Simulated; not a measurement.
## AlCu under changes of volume

One of the cells (13.638 Å³/atom); the others are scaled copies at fixed shape and fractional positions:

```xyz
10
Lattice="4.0557 0.0000 0.0000 2.0103 5.9867 0.0000 2.0213 2.0893 5.6169" Properties=species:S:1:pos:R:3 pbc="T T T"
Cu    2.0201    2.5200    3.1139
Cu    6.0673    5.5560    2.5030
Cu    4.0443    6.0539    4.0676
Cu    4.0430    2.0221    1.5493
Cu    0.0000    0.0000    0.0000
Al    2.0248    0.5375    1.3447
Al    6.0626    7.5385    4.2721
Al    2.0167    3.5442    0.8449
Al    6.0707    4.5318    4.7720
Al    4.0437    4.0380    2.8084
```

The cell comes from a database or a generator and needn't be the stable form of this composition.

```yaml
Program: an electronic-structure code
Functional: PBE
Potentials_or_basis: built-in PAW
Cutoff: "420 eV (not typed: the program's choice for these potentials)"
k_mesh: 7 × 5 × 5
Occupations: fermi-dirac, width 0.05 eV
Spin: no spin polarisation
```

```csv
volume (Å³/atom),energy over the lowest point (meV/atom),pressure (GPa),largest force (eV/Å)
12.820,49.44,13.6,0.141
13.092,29.36,10.1,0.116
13.365,?,?,?
13.638,5.56,4.1,0.073
13.911,0.74,1.6,0.056
14.183,0.00,-0.7,0.058
14.456,2.92,-2.7,0.060
```

Task: What does the run at 13.365 Å³/atom give?

Result: Energy over the lowest point 14.93 meV/atom; pressure 7.0 GPa; largest force 0.093 eV/Å.

Worked out: A Birch-Murnaghan fit of order 3 (a polynomial in V^(-2/3)) to the other rows has its minimum at 14.10 Å³/atom with B0 = V·E''(V) = 114 GPa and B' = 4.7 at fixed shape and positions, which overstates the stiffness. It gives 14.91 meV/atom at 13.365 Å³/atom, against the run's 14.93, and -dE/dV = 6.9 GPa, against 7.0.

Energies are extrapolated to zero smearing.

Time and hardware: 7 timed runs behind this (PBE single point; inputs of 10 atoms) took 12 to 21 s of wall time each (median 15 s), on 4 threads of Arm Neoverse V1. Launch command: `dft run input.yaml --threads 4 --pin off --max-ram 11264MiB --backend cpu --events-out ev --progress --plain --runs-dir out`. The hosts were shared, so the times are rough. The program was a development build.
